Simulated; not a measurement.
# BW under changes of volume

One of the cells (10.376 Å³/atom); the others are scaled copies at fixed shape and fractional positions:

```xyz
4
Lattice="1.5809 -4.2411 0.0000 1.5809 4.2411 0.0000 0.0000 0.0000 3.0951" Properties=species:S:1:pos:R:3 pbc="T T T"
W     1.5809    3.0145    0.7738
W     1.5809   -3.0145    2.3213
B     1.5809    0.5176    0.7738
B     1.5809   -0.5176    2.3213
```

The cell comes from a database or a generator and needn't be the stable form of this composition.

| Property | Result |
| --- | --- |
| Program | unnamed code |
| Functional | LDA |
| Potentials or basis | built-in PAW |
| Cutoff | 420 eV (not typed: the program's choice for these potentials) |
| k mesh | 9 × 9 × 9 |
| Occupations | fermi-dirac, width 0.05 eV |
| Spin | no spin polarisation |

```csv
volume (Å³/atom),energy over the lowest point (meV/atom),pressure (GPa),largest force (eV/Å)
9.754,?,?,?
9.961,1.11,4.9,0.101
10.169,0.00,-2.9,0.037
10.376,8.48,-10.0,0.029
10.584,25.60,-16.3,0.080
10.791,50.48,-22.0,0.132
10.999,82.35,-27.1,0.182
```

What does the run at 9.754 Å³/atom give?

Energy over the lowest point 12.90 meV/atom; pressure 13.6 GPa; largest force 0.169 eV/Å.

Worked out: A Birch-Murnaghan fit of order 3 (a polynomial in V^(-2/3)) to the other rows has its minimum at 10.09 Å³/atom with B0 = V·E''(V) = 376 GPa and B' = 4.3 at fixed shape and positions, which overstates the stiffness. It gives 12.91 meV/atom at 9.754 Å³/atom, against the run's 12.90, and -dE/dV = 13.6 GPa, against 13.6.

Energies are extrapolated to zero smearing.

Caveats: the PAW data sets come from PBE, with cores solved anew for the run's functional, which leaves a small shift of forces and pressure.

Run times: 7 timed runs behind this (LDA single point; inputs of 4 atoms) needed 4.8 to 7.3 s of wall time each (median 5.7 s), on one thread of Intel Xeon at 2.3 GHz. Launch command: `dft run input.yaml --threads 1 --pin off --max-ram 3584MiB --backend cpu --events-out ev --progress --plain --runs-dir out`. The hosts were shared with other jobs. The program was a development build.
